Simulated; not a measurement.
# Stability checks on a candidate for SnF4

It was relaxed at this level from a cell as deposited in COD.

Method: DFT PBE, scalar-relativistic, plane waves, PAW. Settings of the last relaxation (5-atom cell): 420 eV, 8×8×8 k points, Gaussian smearing of 0.02 eV, no spin polarisation.

```xyz
5
Lattice="-2.0802 2.0802 4.3638 2.0802 -2.0802 4.3638 2.0802 2.0802 -4.3638" Properties=species:S:1:pos:R:3 pbc="T T T"
Sn    0.0000    0.0000    0.0000
F     0.0000    0.0000    1.8991
F     0.0000    0.0000    6.8284
F     0.0000    2.0802    0.0000
F     2.0802    0.0000    0.0000
```

Energies over the elements count from the elements' standard structures at the same level (F₂ as a molecule), with no fitted energy shifts. The references include grey tin.

Problem. These tests were run: energy against the elements; random kick, then relaxation without symmetry; phonons at Γ. What do they show?

Solution.

```csv
test,result
energy against the elements,−2.354 eV/atom
"random kick, then relaxation without symmetry",returns
phonons at Γ,lowest optical mode 118 cm⁻¹
```

It fails none of these tests. Competing phases weren't compared here. Phonons away from Γ weren't computed.

No dispersion correction is applied, so the spacing and binding between layers, chains or molecules are poorly described. The kick test ran on a coarse mesh. The run for the phonons used an 8×8×8 k mesh.

Wall times, where recorded: PBE single point (5 atoms), 2.6 s; PBE cell relaxation (2 runs, 5 atoms), 30 to 41 s each; PBE phonon run, 14 min. They ran on one thread of Arm Neoverse V2. Launch command: `dft run input.yaml --threads 1 --pin off --max-ram 2560MiB --backend cpu --events-out ev --progress --plain --runs-dir out`. This isn't a like-for-like benchmark. The hosts were shared, so the times are rough. The program was a development build.
